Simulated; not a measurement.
Crystal: MnSe.

```
Se Mn
1.0
     0.00000    2.91000    2.91000
     2.91000    0.00000    2.91000
     2.91000    2.91000    0.00000
Se Mn
1 1
Direct
  0.75000 0.75000 0.75000
  0.00000 0.00000 0.00000
```

Program: an electronic-structure code. Alike in all runs: task single point; cell as given; basis error allowed 0.001 eV/atom. Hardware: 2 threads of Intel(R) Xeon(R) Processor @ 2.70GHz, on a shared host.

Problem. Order these runs on this cell by their wall time, lowest first.
A. level LDA; potentials or basis all-electron LAPW, scalar-relativistic; spin collinear, ferromagnetic start; k mesh 8 × 8 × 8; cutoff (eV) 286; smearing gaussian 0.02 eV
B. level PBEsol+D3(BJ)+U; potentials or basis all-electron LAPW, relativistic spinors; spin non-collinear, ferromagnetic start, SOC; U Mn d U = 7.0 eV; k mesh 6 × 6 × 6; cutoff (eV) 285; smearing gaussian 0.1 eV
C. level LDA+U; potentials or basis all-electron LAPW, relativistic spinors; spin non-collinear, random start, SOC; U Mn d U = 5 eV; k mesh 6 × 6 × 6; cutoff (eV) 286; smearing gaussian 0.05 eV

Solution. A (21 s), B (120 s), C (400 s).

Caveats: a cell with one magnetic atom can't hold antiferromagnetic order, which such compounds often take; the magnetic state may not be the lowest (some runs); U is the effective U less J, on atomic orbitals that reach past the spheres (some runs).

Not every run made on this cell is shown here.
